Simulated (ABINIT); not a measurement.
## Cu3N: single point with PBEsol

Crystal: Cu3N.

```xyz
4
Lattice="3.8070 0.0000 0.0000 0.0000 3.8070 0.0000 0.0000 0.0000 3.8070" Properties=species:S:1:pos:R:3 pbc="T T T"
Cu    0.0000    0.0000    1.9035
Cu    0.0000    1.9035    0.0000
Cu    1.9035    0.0000    0.0000
N     0.0000    0.0000    0.0000
```

| Property | Result |
| --- | --- |
| Program | ABINIT 10.8.3 (patched build) |
| Task | single point |
| Functional | PBEsol |
| Potentials or basis | JTH PAW PBE v2.0 |
| Cutoff | 707 eV |
| k mesh | 6 × 6 × 6 |
| Occupations | fermi-dirac, width 0.05 eV |
| Spin | no spin polarisation |
| Fine-grid cutoff | 1306.15 eV |
| Exchange and correlation inside the PAW spheres | full angular mesh (pawxcdev 0, this build's default; the released program takes 1) |

```
Pressure                                              : -3.5 GPa
Band gap on the k mesh                                : 0.11 eV, indirect (least direct gap 0.65 eV)
Valence electrons inside the program's atomic spheres : Cu 17.39; N 2.49
```

Levels at points of the mesh, in eV from the valence-band top:
```
           k point  band 29  band 30  band 31  band 32  band 33  band 34
(0.00, 0.00, 0.00)    -1.82    -1.82    -1.78     1.00     5.24     5.24
(0.50, 0.00, 0.00)    -1.82    -1.42    -1.42     1.55     3.30     6.72
(0.50, 0.50, 0.00)    -1.07    -1.07    -0.69     0.11     3.52     4.81
(0.50, 0.50, 0.50)     0.00     0.00     0.00     0.70     0.70     0.70
```

Run time: 110 s on 1 thread of Arm Neoverse V1, with other jobs on the host, peak memory 0.15 GiB.

Caveat: the PAW data sets were made with another functional, which shifts forces and pressure a little. A k mesh can miss the band edges.
